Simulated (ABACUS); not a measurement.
## TeRh under changes of volume

One of the cells (19.509 Å³/atom); the others are scaled copies at fixed shape and fractional positions:

```xyz
4
Lattice="3.9900 0.0000 0.0000 -1.9950 3.4554 0.0000 0.0000 0.0000 5.6600" Properties=species:S:1:pos:R:3 pbc="T T T"
Te    1.9950    1.1518    4.2450
Te    0.0000    2.3036    1.4150
Rh    0.0000    0.0000    2.8300
Rh    0.0000    0.0000    0.0000
```

| Quantity | Value |
| --- | --- |
| Program | ABACUS 3.10.1 |
| Functional | PBE |
| Potentials or basis | PseudoDojo NC SR 0.4.1 PBE standard |
| Cutoff | 1211 eV |
| Density cutoff | 4844 eV |
| Basis | plane waves |
| k mesh | 8 × 8 × 5 |
| Occupations | fermi-dirac, width 0.05 eV |
| Spin | no spin polarisation |

```csv
volume (Å³/atom),energy over the lowest point (meV/atom),pressure (GPa)
18.338,105.03,17.8
18.729,66.84,13.6
19.119,38.26,9.9
19.509,18.21,6.6
19.899,?,?
20.289,0.00,1.0
20.679,0.27,-1.3
```

Question: What does the run at 19.899 Å³/atom give?

Answer: Energy over the lowest point 5.74 meV/atom; pressure 3.7 GPa.

Worked out: A Birch-Murnaghan fit of order 3 (a polynomial in V^(-2/3)) to the other rows has its minimum at 20.46 Å³/atom with B0 = V·E''(V) = 123 GPa and B' = 5.0 at fixed shape and positions, which overstates the stiffness. It gives 5.73 meV/atom at 19.899 Å³/atom, against the run's 5.74, and -dE/dV = 3.7 GPa, against 3.7.

Energies are extrapolated to zero smearing.

Cost: 7 timed runs behind this (PBE equation of state; inputs of 4 atoms) took 18 to 20 s of wall time each (median 19 s), on 4 MPI ranks of AMD EPYC 9R45 (Zen 5). Launch command: `OMP_NUM_THREADS=1 mpirun -np 4 abacus > log`. The hosts were shared with other jobs.
